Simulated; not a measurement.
Runs of the program on BiO. The structure is trigonal, space group R3m (No. 160). The conventional cell has a = 4.000 Å, b = 4.000 Å, c = 9.367 Å, α = 90.00°, β = 90.00°, γ = 120.00°. Around Bi (site symmetry 3m) lie 4 O at 2.41 to 2.44 Å. O (site symmetry 3m) is surrounded by 4 Bi at 2.41 to 2.44 Å. The cell comes from a database or a generator and needn't be the stable form of this composition.

```tsv
task	level	potentials or basis	cell	k mesh	cutoff (eV)	points for each segment of the path	mesh quality	gap on the mesh (eV)	largest force (eV/Å)
relaxation of cell and atoms	B3LYP	built-in PAW	relaxed	4 × 4 × 4	420	-	coarse	none	-
single point	r2SCAN50	built-in PAW	as given	4 × 4 × 4	500	-	coarse	none	0.05
single point	PBE0	built-in PAW	as given	4 × 4 × 4	420	-	coarse	none	0.06
band structure	PBE	built-in PAW	as given	8 × 8 × 8	420	14	not flagged	none	(a)
```

Alike in all rows: no spin polarisation; smearing fermi-dirac 0.05 eV.

Question: Estimate the missing entries.

Answer: (a) 0.01.

Caveats: some runs use coarse meshes; spin-orbit coupling is left out, which moves the levels of the heavy elements; an odd number of electrons without spin polarisation forces a metal; a magnetic or distorted state may lie lower; the PAW data sets come from PBE, with cores solved anew for the run's functional, which leaves a small shift of forces and pressure (some runs); the potentials were made for another functional, which shifts forces and pressure (some runs); the plane-wave basis is chosen anew once the cell has moved, so the energies of steps on either side of that aren't comparable (some runs).

A k mesh can miss the band edges, and the runs leave out spin-orbit coupling on Bi.

A gap of «none» marks a metal or a gap under the smearing width.

Not every run made on this cell is shown here.

Wall time of the runs with 2 atoms in the input: PBE band structure, 6.2 s on 2 threads; PBE0 single point, 16 s on one NVIDIA H100 GPU, with 2 threads; r2SCAN50 single point, 35 s on one NVIDIA H100 GPU, with 2 threads; B3LYP cell relaxation, 2.4 min on one NVIDIA H100 GPU, with 2 threads. They ran on 2 threads of AMD EPYC 7R13 (Zen 3) or Arm Neoverse V2, plus one NVIDIA H100 GPU for 3 of the runs. Each time covers all that its run computed. The hosts were shared with other jobs. The program was a development build.
